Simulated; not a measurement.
Input of a run:

The input input.yaml:

```yaml
crystal:
  lattice:
    - [0.0, 2.647993, 2.647993]
    - [2.647993, 0.0, 2.647993]
    - [2.647993, 2.647993, 0.0]
  atoms:
    - { symbol: "Y", position: [0.0, 0.0, 0.0] }
    - { symbol: "N", position: [0.25, 0.25, 0.25] }
hamiltonian:
  xc: blyp
  pseudopotentials: { kind: paw }
  dispersion: d3bj
kpoints:
  mp_grid: { grid: [9, 9, 9] }
scf:
  occupations: { method: fermi_dirac, width: 0.05 }
output:
  forces: true
  stress: true
  eigenvalues: true
  write_density: true
  write_potential: true
  elf: true
  volumetric_format: npy
relax:
  f_tol: 0.01
  max_steps: 40
  cell: { stress_tol: 0.05 }
```

Potentials or basis: built-in PAW.

Run with:

```bash
$ dft run input.yaml --threads 2 --pin off --max-ram 5632MiB --backend cpu --events-out ev --progress --plain --runs-dir out
```

What does it give for the relaxed volume?

18.04 Å³/atom.

What does it give for the relaxed cell?

a = 3.709 Å, b = 3.709 Å, c = 3.709 Å, α = 60.00°, β = 60.00°, γ = 60.00°.

What does it give for the space group after relaxing (to 0.05 Å)?

F-43m (No. 216).

What does it give for the band gap on the k mesh?

2.39 eV, indirect (least direct gap 2.46 eV).

Step by step:
| step | energy change (eV) | largest force (eV/Å) | volume (Å³) |
| --- | --- | --- | --- |
| 1 | 0.0000 | 0.0000 | 37.13 |
| 2 | -0.0103 | 0.0000 | 35.59 |
| 3 | -0.0121 | 0.0000 | 36.13 |
| 4 | -0.0122 | 0.0000 | 36.11 |
| 5 | -0.0105 | 0.0000 | 36.11 |
| 6 | -0.0106 | 0.0000 | 36.09 |
| 7 | -0.0106 | 0.0000 | 36.09 |

Caveat: odd divisions of the mesh miss points on the zone boundary, where band edges often lie, so the gap on the mesh can be too wide; the plane-wave basis is chosen anew once the cell has moved, so the energies of steps on either side of that aren't comparable; the pressure holds a Pulay correction of +0.3 GPa for the finite cutoff; the PAW data sets come from PBE, with cores solved anew for the run's functional, which leaves a small shift of forces and pressure. A k mesh can miss the band edges.

The BLYP+D3(BJ) cell relaxation behind this (2 atoms in its input) took 7.1 s of wall time on 2 threads of Arm Neoverse V2, with a peak memory of 0.31 GiB. The host was shared with other jobs. The program was a development build.
